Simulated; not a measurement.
LiMoS2: reading a single point

```yaml
crystal:
  lattice:
    - [3.78775, 5.56165, 0.00000]
    - [-3.21879, 5.56165, 0.00000]
    - [0.10207, 0.23661, 6.28380]
  atoms:
    - { symbol: Mo, position: [0.50600, 0.22820, 0.51380] }
    - { symbol: Mo, position: [0.49400, 0.77180, 0.48620] }
    - { symbol: Li, position: [0.03000, 0.71810, 0.01300] }
    - { symbol: Li, position: [0.97000, 0.28190, 0.98700] }
    - { symbol: Mo, position: [0.91870, 0.80640, 0.49770] }
    - { symbol: Mo, position: [0.08130, 0.19360, 0.50230] }
    - { symbol: S, position: [0.10330, 0.43360, 0.75690] }
    - { symbol: S, position: [0.89670, 0.56640, 0.24310] }
    - { symbol: S, position: [0.66380, 0.89900, 0.78630] }
    - { symbol: S, position: [0.33620, 0.10100, 0.21370] }
    - { symbol: S, position: [0.13490, 0.88090, 0.77100] }
    - { symbol: S, position: [0.86510, 0.11910, 0.22900] }
    - { symbol: S, position: [0.69790, 0.37570, 0.74410] }
    - { symbol: S, position: [0.30210, 0.62430, 0.25590] }
    - { symbol: Li, position: [0.53700, 0.19860, 0.00900] }
    - { symbol: Li, position: [0.46300, 0.80140, 0.99100] }
```

Method: PBE, no spin polarisation; PAW, plane waves to 420 eV, 3×3×3 (shifted by 0, 0, 0.5 steps) mesh, fermi-dirac occupations (width 0.1 eV), atoms fixed.

Question: Is it stable against the elements?

Answer: -0.61 eV an atom against the elements' usual phases (free molecules for gases, crystals otherwise, with no correction for O₂ or N₂), so it is bound against them; other compounds may still compete. Relaxing would lower it.

Question: Describe some of the short contacts.

Answer: Li–S at 2.09 Å: least valence density 0.25 e/Å³ and ELF 0.10 there. Mo–S at 2.30 Å: least valence density 0.72 e/Å³ and ELF 0.44 there. Both are smooth PAW fields, read partly inside the augmentation spheres.

Question: Which atom feels the largest force, and which way?

Answer: The largest is on S11 (and as large on other atoms): 4.14 eV/Å, components (0.44, 2.78, -3.04). It makes 170° with the line to a nearest neighbour, Li3 at 2.09 Å, pointing away from it.

Question: What does the stress say?

Answer: The pressure is 0.6 GPa (compression positive), so with the atoms held at these fractions the cell would first expand; the forces are large, so a full relaxation may end otherwise. The principal stresses -7.2, -1.2, 10.1 GPa differ, so its shape would change too.

Question: Is there a gap?

Answer: Counting bands on this mesh leaves a gap of 0.21 eV, but it is narrow, so a finer mesh and a narrower smearing would have to settle it.

Origin: a database entry at a rescaled volume. Caveats: forces this large suggest misplaced atoms in the database entry; the k mesh is coarse if the cell is a metal; atoms or cell far from equilibrium; the gap is not wide against the smearing.

Cost: the run behind this (16 atoms in its input) took 15 s of wall time on one thread (processor not recorded). The program was a development build.
